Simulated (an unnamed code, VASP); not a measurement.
**Two plane-wave programs on PtS**

```
Pt S
1.0
     3.47101    0.00000    0.00000
     0.00000    3.47101    0.00000
     0.00000    0.00000    6.07524
Pt S
2 2
Direct
  0.00000 0.50000 0.00000
  0.50000 0.00000 0.50000
  0.00000 0.00000 0.25000
  0.00000 0.00000 0.75000
```

Change from the starting cell: volume scaled by 0.98.

Alike in both runs: task single point; functional PBE; k mesh 8 × 8 × 5; occupations fermi-dirac, width 0.05 eV; no spin polarisation.

```csv
,VASP,unnamed code
version,VASP 6.6.1,unnamed code
potentials or method,"VASP PAW PBE potentials, release 64 (Pt, S)",unnamed-code PAW
plane-wave cutoff (eV),520,420
valence electrons in the cell,32,48
```

|  | VASP | unnamed code | unnamed code less VASP |
| --- | --- | --- | --- |
| gap on the k mesh at the Fermi level (eV) | 0.49 | 0.56 | +0.066 |
| least direct gap on the mesh (eV) | 0.49 | 0.56 | +0.066 |
| pressure (GPa) | 5.5 | 5.8 | +0.34 |
| largest component of the traceless stress (GPa) | 0.60 | 0.66 | +0.062 |

The two sets of potentials don't hold the same shells in valence.

Caveats: spin-orbit coupling is left out, which moves the levels of the heavy elements; an odd mesh through Γ misses points on the zone boundary, where band edges often lie (VASP); odd divisions of the mesh miss points on the zone boundary, where band edges often lie, so the gap on the mesh can be too wide (unnamed code).

Run times:

|  | VASP | unnamed code |
| --- | --- | --- |
| wall time | not given | 2.1 s |
| run on | 1 core | 2 threads |
| processor | Intel Xeon Platinum 8488C (Sapphire Rapids) | Arm Neoverse V1 |
| launch command | `mpirun -np 1 vasp_std > vasp.out` | `dft run input.yaml --threads 2 --pin off --max-ram 5120MiB --backend cpu --events-out ev --progress --plain --runs-dir out` |

Each time is that of a single run on a shared host, so it is rough. A run may also have computed things that aren't shown. The unnamed code was a development build.
